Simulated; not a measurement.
# TiCo3 (Pm-3m): reference runs

Aim: a first look at TiCo3 with PBE, on the cell as given and on a disturbed one.

Program: an electronic-structure code. These are calculated values, not measurements. Logs are shortened: lines on timing, memory, paths and dates and some standing lists are left out, and cuts for length are marked.

## (1) The structure

The structure is cubic, space group Pm-3m (No. 221). Conventional cell: a = 3.571 Å, b = 3.571 Å, c = 3.571 Å, α = 90.00°, β = 90.00°, γ = 90.00°. Co (site symmetry 4/mmm) has 8 Co at 2.53 Å and 4 Ti at 2.53 Å as nearest neighbours. Ti (site symmetry m-3m) is surrounded by 12 Co at 2.53 Å.

## (2) Single point, PBE, collinear spin, ferromagnetic start

File input.yaml:

```yaml
crystal:
  lattice:
    - [3.571, 0.0, 0.0]
    - [0.0, 3.571, 0.0]
    - [0.0, 0.0, 3.571]
  atoms:
    - { symbol: Co, position: [0.5, 0.5, 0.0], spin: 2.0 }
    - { symbol: Co, position: [0.5, 0.0, 0.5], spin: 2.0 }
    - { symbol: Co, position: [0.0, 0.5, 0.5], spin: 2.0 }
    - { symbol: Ti, position: [0.0, 0.0, 0.0], spin: 1.0 }
kpoints:
  mp_grid: { grid: [8, 8, 8] }
scf:
  occupations: { method: fermi_dirac, width: 0.05 }
hamiltonian:
  xc: pbe
  pseudopotentials: { kind: all_electron, lapw: { basis_error: 0.001 } }
magnetization:
  spin_polarized: true
output:
  forces: true
  stress: true
  eigenvalues: true
  populations: true
```

Potentials or basis: all-electron LAPW, scalar-relativistic.

Command:

```console
dft run input.yaml --threads 4 --pin off --max-ram 12288MiB --backend cpu --events-out ev --progress --plain --runs-dir out
```

Standard output:

```text
Warning: RAYON_NUM_THREADS=4 ignored (pool sized by the plan → 4); use --threads N
Co: projections on atomic orbitals take those of the free atom 1s2 2s2 2p6 3s2 3p6 3d7 4s2, of charge +0.00 (hamiltonian.pseudopotentials.projection_atoms)
Ti: projections on atomic orbitals take those of the free atom 1s2 2s2 2p6 3s2 3p6 3d2 4s2, of charge +0.00 (hamiltonian.pseudopotentials.projection_atoms)
LAPW: plane waves up to 8.845 Å⁻¹, error target 1.0e-3 eV per atom; small_component_spin mean_spin; Ti in spheres of 1.263 Å, 12 of its electrons in bands, Dirac shells []; Co in spheres of 1.263 Å, 17 of its electrons in bands, Dirac shells [] (how accurate: hamiltonian.pseudopotentials.lapw.basis_error, Limitations)
Engine: dft, x86_64-unknown-linux-gnu
Pseudopotentials: kind: all_electron
Pseudopotential: Co, LAPW, valence charge 17, lapw/all_electron/scalar/gaussian/Co, Koelling and Harmon's equation, gaussian nucleus
Pseudopotential: Ti, LAPW, valence charge 12, lapw/all_electron/scalar/gaussian/Ti, Koelling and Harmon's equation, gaussian nucleus
Functional definition: PBE
  parameter kappa = 0.804
  parameter beta = 0.06672455060314922
  exchange = pbe_x(kappa = kappa, mu = beta*pi^2/3)
  correlation = pbe_c(beta = beta)
Crystal: 4 atoms, lattice volume = 45.538 Å³
Basis set: ecut = 298.0597549356329 eV, 515 PW (Γ), exchange–correlation at level 2
Bands: 42, of which v1, the nominal top of the filled ones, is band 32 counted from 1 (31 counted from 0)
Symmetry: 48 space group operations
Space group: Pm-3m (ITA 221), of the structure as read, at distance tolerance 3.6e-5 Å
Magnetic group: BNS 221.92 (UNI 1594), of the structure as read, at distance tolerance 3.6e-5 Å
k-points: 35 of 512
Non-local potential: Co, projectors of the file, none
Non-local potential: Ti, projectors of the file, none
Initial density: superposition of atomic densities (chi_scale 0.1, normalization cell)
Starting moments: Σ|m| = 7 μB on 4 of 4 sites
Initial wavefunctions: plane waves of lowest kinetic energy (no species holds an atomic orbital)
Functional: x = pbe(κ = 0.804, μ = 0.2195149727645171), c = pbe(β = 0.06672455060314922)
iter 1 solved again at ethr=9.87e-4 eV; its pass at ethr=1.00e-1 eV (dr2=6.22e-1 eV) is discarded
SCF iter   1: F=—  HF=-136987.293061 eV  |F-HF|=—  |Δ(HF+E_count)|=         —  Δρ=5.33e-2 (↑5.33e-2 ↓4.98e-2)  dr2=6.22e-1  dr2_m=1.01e0  M=2.836 μB ∫|m|=3.423 μB  β_m=0.30  ethr=9.87e-4  ⟨swp⟩=2.0  Hψ=20960  notcnv=0
[... 13 lines left out ...]
SCF iter  10: F=—  HF=-136987.105738 eV  |F-HF|=—  |Δ(HF+E_count)|=   1.37e-8  Δρ=2.43e-6 (↑2.43e-6 ↓2.38e-6)  dr2=5.59e-9  dr2_m=1.12e-9  M=2.566 μB ∫|m|=3.754 μB  β_m=0.99  ethr=1.36e-10  ⟨swp⟩=2.2  Hψ=8358  notcnv=0
SCF iter  11: F=-136987.105738 eV  HF=-136987.105738 eV  |F-HF|=4.57e-8  |Δ(HF+E_count)|=   9.37e-9  Δρ=3.01e-6 (↑1.80e-6 ↓3.01e-6)  dr2=2.25e-8  dr2_m=2.03e-10  M=2.566 μB ∫|m|=3.754 μB  ethr=8.88e-12  ⟨swp⟩=2.6  Hψ=8418  notcnv=0
SCF 1 converged in 11 iterations: F = -136987.105738 eV  dr2 = 2.25e-8
SCF converged after 11 iterations
Magnetization: 2.5657 μB (32.7828 up, 30.2172 down)
Absolute magnetization: 3.7539 μB (∫|ρ↑−ρ↓|)
Spin contamination: 0.1505 ħ² per cell (⟨S²⟩ above its minimum at these occupations)
Per-site moments (μB) at R_I (Å): [(1.0366537833155451, 1.262539138995277), (1.0366537833155451, 1.262539138995277), (1.0366537833155451, 1.262539138995277), (-0.39337165585645373, 1.262539138995277)]
Free energy (F): -136987.105738 eV
Harris-Foulkes:  -136987.105738 eV  (|F-HF|=4.57e-8)
Internal energy: -136987.065864 eV  (E = F + TS)
E sigma→0 (E₀):  -136987.085801 eV
Entropy (-TS):   -0.039874 eV (-9.968 meV/atom)
Fermi energy:    18.882325 eV
--- Per-component energies (eV) ---
  E_band       = -802.210585
  E_kinetic    = 138908.071859
  E_xc         = -6024.001333
  E_electrostatic = -269871.136390  (all electrons and nuclei)
  E_smearing   = -0.039874  (= −TS)
  E_closure    = 0.000000  (closes the sum)
  E_atoms      = -136954.488838  (free atoms, spherical and without spin; not in F)
  Σ components = -136987.105738   (vs F -136987.105738, Δ=0.00e0)
  Basis errors (estimates in eV, not in F): energy 1.9e-4 per atom: plane waves 1.5e-4 (1.1e-4 summed), levels above the bands 4.8e-74, relativity 8.2e-9, radial functions 4.3e-5, core shells 1.2e-6; eigenvalues (radial functions only) 9.9e-7; not estimated: angular momenta, meshes, grids; target (lapw.basis_error) 1.0e-3; muffin-tin radii Ti 1.263 Å, Co 1.263 Å
--- Forces (eV/Å), atoms counted from 1 ---
  atom   1  Co     0.00000000     0.00000000     0.00000000
  atom   2  Co     0.00000000    -0.00000000     0.00000000
  atom   3  Co     0.00000000    -0.00000000    -0.00000000
  atom   4  Ti     0.00000000     0.00000000     0.00000000
  max |Σ_I F_I| component: 6.03e-30 eV/Å
--- Stress (GPa, compression-positive) ---
        5.635319       0.000000       0.000000
        0.000000       5.635319       0.000000
        0.000000       0.000000       5.635319
  P = ⅓ Tr σ = 5.6353 GPa (56.353 kbar)
--- Band table (eV; the first three rows and the last of 70) ---
  k-point 0 ↑: bands = ["-76.5297", "-76.4848", "-76.4848", "-39.9132", "-39.9132", "-39.9132", "-39.7195", "-39.7195", "-39.7195", "-39.6965", "-39.6965", "-39.6965", "-37.4094", "-13.6875", "-13.6875", "-13.6875", "10.6923", "14.1865", "14.1865", "14.4390", "14.9994", "14.9994", "14.9994", "17.1588", "17.1588", "17.1588", "18.0294", "18.0294", "18.5541", "18.9033", "18.9033", "18.9033", "21.1333", "21.1333", "22.0363", "22.0363", "22.0363", "22.3114", "22.3114", "22.3114", "30.1079", "30.2475"]
  k-point 1 ↑: bands = ["-76.5282", "-76.4863", "-76.4848", "-39.9100", "-39.9100", "-39.9079", "-39.7207", "-39.7207", "-39.7198", "-39.7040", "-39.6985", "-39.6985", "-37.4071", "-13.6975", "-13.6880", "-13.6880", "10.9025", "14.2656", "14.3158", "14.5235", "15.0682", "15.0853", "15.0853", "17.0787", "17.2118", "17.2118", "17.9490", "18.0404", "18.4758", "18.5989", "18.5989", "18.9035", "20.4918", "21.0469", "21.3328", "21.3328", "21.8855", "22.2961", "23.3196", "23.3196", "30.0806", "30.1663"]
  k-point 2 ↑: bands = ["-76.5240", "-76.4905", "-76.4848", "-39.9017", "-39.9017", "-39.8931", "-39.7248", "-39.7248", "-39.7241", "-39.7206", "-39.7025", "-39.7025", "-37.4014", "-13.7216", "-13.6893", "-13.6893", "11.5101", "14.3898", "14.6686", "14.7730", "15.2626", "15.3414", "15.3414", "16.8564", "17.3278", "17.3278", "17.7276", "17.9418", "17.9418", "18.0471", "18.2620", "18.9039", "19.0511", "20.6873", "20.6873", "20.8354", "21.6766", "22.2602", "24.7312", "24.7312", "29.8517", "29.9242"]
  k-point 34 ↓: bands = ["-75.2324", "-75.2324", "-75.2324", "-38.6738", "-38.6498", "-38.6498", "-38.6498", "-38.4788", "-38.4788", "-38.4788", "-38.4241", "-38.4241", "-37.7388", "-14.0710", "-14.0710", "-14.0710", "14.5758", "14.5758", "14.5758", "15.3789", "17.7048", "17.7048", "17.7048", "17.9937", "17.9937", "17.9937", "18.0754", "18.0754", "18.6402", "19.4351", "19.4351", "19.4351", "19.8924", "19.8924", "19.8924", "21.2445", "21.2445", "21.2445", "21.8931", "21.8931", "27.2224", "27.2224"]
--- Löwdin populations: 4 sites ---
  site symbol       q [e]    m [muB]
     0     Co     26.7696     1.0559
     1     Co     26.7696     1.0559
     2     Co     26.7696     1.0559
     3     Ti     21.9740    -0.4781
  spilling = 0.006963 (of n_electrons = 103.000000)
```

It took 14 s on 4 threads of Intel Xeon Platinum 8488C (Sapphire Rapids), shared host; peak memory 0.79 GiB.

What came out:

```yaml
Free_energy: -136987.1057 eV
Pressure: 5.6 GPa
Band_gap_on_the_k_mesh: none (metal or under the smearing width)
Net_moment: 2.57 μB per cell
Absolute_moment: 3.75 μB per cell
Site_moments: Co +1.04; Ti -0.39 μB
```

Caveat: the starting moments weren't kept.

## (3) Single point, PBE, collinear spin, ferromagnetic start (atoms moved at random, drawn with an rms of 0.05 Å)

File input.yaml:

```yaml
crystal:
  lattice:
    - [3.571, 0.0, 0.0]
    - [0.0, 3.571, 0.0]
    - [0.0, 0.0, 3.571]
  atoms:
    - { symbol: Co, position: [0.493418, 0.504176, -0.002378], spin: 2.0 }
    - { symbol: Co, position: [0.504561, -0.005065, 0.502566], spin: 2.0 }
    - { symbol: Co, position: [-0.013529, 0.504512, 0.504203], spin: 2.0 }
    - { symbol: Ti, position: [-0.009654, 0.009258, -0.01124], spin: 1.0 }
kpoints:
  mp_grid: { grid: [8, 8, 8] }
scf:
  occupations: { method: fermi_dirac, width: 0.05 }
hamiltonian:
  xc: pbe
  pseudopotentials: { kind: all_electron, lapw: { basis_error: 0.001 } }
magnetization:
  spin_polarized: true
output:
  forces: true
  stress: true
  eigenvalues: true
  populations: true
```

Potentials or basis: all-electron LAPW, scalar-relativistic.

Command:

```console
dft run input.yaml --threads 4 --pin off --max-ram 12288MiB --backend cpu --events-out ev --progress --plain --runs-dir out
```

It took 3.4 min on 4 threads of Intel Xeon Platinum 8488C (Sapphire Rapids), shared host; peak memory 2.6 GiB.

It converged, with:

```yaml
Free_energy: -136987.0694 eV
Pressure: 6.0 GPa
Largest_force: 0.643 eV/Å
Band_gap_on_the_k_mesh: none (metal or under the smearing width)
Net_moment: 2.56 μB per cell
Absolute_moment: 3.74 μB per cell
Site_moments: Co +1.04; Ti -0.38 μB
```

Forces in eV/Å, atoms in the order of the input:
```
Co  -0.125 -0.031  0.169
Co  -0.516  0.226 -0.309
Co   0.326 -0.045 -0.366
Ti   0.315 -0.149  0.506
```

Stress tensor (GPa, compression positive):
```
 6.03 -0.16  0.09
-0.16  6.11 -0.07
 0.09 -0.07  6.01
```

Levels at points of the mesh, in eV from the Fermi level:
Spin up:
| k point | band 34 | band 35 | band 36 | band 37 | band 38 | band 39 |
| --- | --- | --- | --- | --- | --- | --- |
| (0.00, 0.00, 0.00) | 0.02 | 0.03 | 2.20 | 2.24 | 3.16 | 3.17 |
| (0.00, 0.00, -0.50) | -1.13 | -0.71 | 0.01 | 1.11 | 1.13 | 1.66 |
| (0.00, -0.50, 0.00) | -1.12 | -0.71 | 0.02 | 1.10 | 1.11 | 1.65 |
| (0.00, -0.50, -0.50) | -1.40 | -0.98 | -0.90 | 1.59 | 1.59 | 1.66 |
| (-0.50, 0.00, 0.00) | -1.13 | -0.71 | 0.02 | 1.11 | 1.12 | 1.66 |
| (-0.50, 0.00, -0.50) | -1.39 | -0.98 | -0.91 | 1.60 | 1.60 | 1.64 |
| (-0.50, -0.50, 0.00) | -1.37 | -0.99 | -0.91 | 1.59 | 1.60 | 1.64 |
| (-0.50, -0.50, -0.50) | -0.23 | -0.20 | 0.69 | 0.70 | 0.70 | 1.83 |
Spin down:
| k point | band 32 | band 33 | band 34 | band 35 | band 36 | band 37 |
| --- | --- | --- | --- | --- | --- | --- |
| (0.00, 0.00, 0.00) | 1.04 | 1.18 | 1.18 | 1.18 | 2.59 | 2.65 |
| (0.00, 0.00, -0.50) | -0.25 | -0.22 | 0.00 | 0.60 | 1.06 | 1.16 |
| (0.00, -0.50, 0.00) | -0.25 | -0.21 | -0.02 | 0.61 | 1.12 | 1.16 |
| (0.00, -0.50, -0.50) | -0.39 | -0.34 | -0.33 | -0.14 | 0.11 | 1.66 |
| (-0.50, 0.00, 0.00) | -0.25 | -0.22 | 0.01 | 0.60 | 1.11 | 1.17 |
| (-0.50, 0.00, -0.50) | -0.38 | -0.33 | -0.31 | -0.14 | 0.11 | 1.65 |
| (-0.50, -0.50, 0.00) | -0.37 | -0.35 | -0.32 | -0.15 | 0.10 | 1.67 |
| (-0.50, -0.50, -0.50) | -0.24 | 0.55 | 0.55 | 0.56 | 1.01 | 1.01 |

Caveat: the starting moments weren't kept.
